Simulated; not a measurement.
TiSi (Pnma), work and stress of cleavage

The calculation used DFT PBEsol, scalar-relativistic, plane waves, PAW. Cutoff 420 eV, Γ-centred 11×8×3 k-points, Gaussian smearing of 0.15 eV. No spin polarisation. Energies are free energies at this smearing, counted from the undisturbed cell; pressure is positive in compression.

The undisturbed cell (relaxed at this level; it needn't be the usual structure):

```yaml
crystal:
  lattice:
    - [0.00000, -3.62244, 0.00000]
    - [0.00000, 0.00000, -4.96380]
    - [12.90363, 0.00000, 0.00000]
  atoms:
    - { symbol: Ti, position: [0.75000, 0.62941, 0.28296] }
    - { symbol: Ti, position: [0.75000, 0.62941, 0.78296] }
    - { symbol: Ti, position: [0.25000, 0.37059, 0.10684] }
    - { symbol: Ti, position: [0.25000, 0.37059, 0.60684] }
    - { symbol: Ti, position: [0.25000, 0.12941, 0.35684] }
    - { symbol: Ti, position: [0.25000, 0.12941, 0.85684] }
    - { symbol: Ti, position: [0.75000, 0.87059, 0.03296] }
    - { symbol: Ti, position: [0.75000, 0.87059, 0.53296] }
    - { symbol: Si, position: [0.75000, 0.14637, 0.21696] }
    - { symbol: Si, position: [0.75000, 0.14637, 0.71696] }
    - { symbol: Si, position: [0.25000, 0.85363, 0.17284] }
    - { symbol: Si, position: [0.25000, 0.85363, 0.67284] }
    - { symbol: Si, position: [0.25000, 0.64637, 0.42284] }
    - { symbol: Si, position: [0.25000, 0.64637, 0.92284] }
    - { symbol: Si, position: [0.75000, 0.35363, 0.96696] }
    - { symbol: Si, position: [0.75000, 0.35363, 0.46696] }
```

The cut lies on the cell's a–b face, a (1 0 0) plane (indices in the standard cell, whose axes needn't be the Cartesian ones shown) of area 17.98 Å², between layers 0.85 Å apart. Vector c is lengthened by d along the normal with the atoms' Cartesian places fixed: one unrelaxed cut a cell. The traction is positive where the two halves pull on each other.

```csv
d (Å),energy (J/m²),traction (GPa)
-0.30,0.64,-46.8
-0.15,0.14,-20.2
0.00,0.00,-0.1
0.25,0.29,21.2
0.50,0.96,30.7
0.75,1.76,32.7
1.00,2.56,30.9
1.50,3.93,23.2
2.00,4.87,14.6
3.00,5.74,4.4
4.50,6.02,0.5
6.00,6.05,0.1
```

**Question.** What are the work of separation and the cleavage stress, and do they fit the universal binding curve?

**Answer.** The energy levels off near W ≈ 6.05 J/m² (the traction is down to 0.1 GPa), the energy of the two unrelaxed faces, 3.03 J/m² each on average. The largest sampled traction is 32.7 GPa at d = 0.75 Å, and a parabola through it and its two neighbours peaks at σ_max ≈ 32.7 GPa, d ≈ 0.76 Å. The curve E = W[1 − (1 + d/ℓ)exp(−d/ℓ)] peaks in traction at d = ℓ with σ_max = W/(eℓ); with 1 J/m² per Å = 10 GPa this W and σ_max give ℓ = 0.68 Å. A parabola through that curve at the same three d peaks at 0.71 Å, against 0.76 Å here, a fair fit. Real crystals break at far lower stress, because cracks concentrate it, and on the plane of lowest W, which needn't be this one.

The cut is rigid; relaxing the faces lowers these energies and usually the stresses.

In a metal these slopes depend on the k mesh and the smearing.

Cost: 12 runs of about 13 core-minutes in all, on AMD EPYC 9R45 (Zen 5) (shared hosts).